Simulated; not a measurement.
Runs of the program on NbRh. The structure is tetragonal, space group P4/mmm (No. 123). Conventional cell: a = 2.842 Å, b = 2.842 Å, c = 3.809 Å, α = 90.00°, β = 90.00°, γ = 90.00°. Around Rh (site symmetry 4/mmm) lie 8 Nb at 2.77 Å and 4 Rh at 2.84 Å. Nb (site symmetry 4/mmm) is surrounded by 8 Rh at 2.77 Å and 4 Nb at 2.84 Å.

| task | level | spin | k mesh | cutoff (eV) | points for each segment of the path | atoms under strain | q mesh | gap on the mesh (eV) | pressure (GPa) | V0 of scaled cells (Å³/atom) | B0 (GPa) |
| --- | --- | --- | --- | --- | --- | --- | --- | --- | --- | --- | --- |
| equation of state | r2SCAN | off | 9 × 9 × 7 | 500 | - | - | - | - | - | 15.61 | 235 |
| equation of state | LDA | off | 9 × 9 × 7 | 420 | - | - | - | - | - | 15.01 | (b) |
| band structure | PBEsol | SOC, no magnetisation | 9 × 9 × 7 | 420 | 14 | - | - | none | (a) | - | - |
| elastic constants | PBEsol | off | 8 × 8 × 6 | 420 | - | clamped | - | none | -0.9 | - | - |
| phonons | PBEsol | off | 8 × 8 × 6 | 420 | 8 | - | 2 × 2 × 2 | none | - | - | - |

Alike in all rows: potentials or basis built-in PAW; cell as given; smearing fermi-dirac 0.05 eV.

Q: Fill in the values left out.

A: (a) -1.0; (b) 258.

Caveats: the PAW data sets come from PBE, with cores solved anew for the run's functional, which leaves a small shift of forces and pressure (some runs); the cell was scaled at fixed shape and fractional positions, which overstates the stiffness of a crystal with free parameters, most of all of layers and chains (some runs); the PAW data sets were made with another functional, which shifts forces and pressure a little (some runs); elastic constants of metals need much finer meshes, so these are rough (some runs).

A k mesh can miss the band edges, and rows without SOC leave out spin-orbit coupling on Nb, Rh.

A gap of «none» marks a metal or a gap under the smearing width.

Wall times: PBEsol elastic-constant run (2 atoms), 11 s; LDA equation of state (2 atoms), 11 s; PBEsol band structure with spin-orbit coupling (2 atoms), 11 s; r2SCAN equation of state (2 atoms), 16 s; PBEsol phonon run, 51 s. They ran on 2 threads of AMD EPYC (Zen 3) or Intel Xeon Platinum 8375C (Ice Lake). Launch command of the longest: `dft run input.yaml --threads 2 --pin off --max-ram 5632MiB --backend cpu --events-out ev --progress --plain --runs-dir out`. Each time covers all that its run computed. The hosts were shared, and the program was a development build.
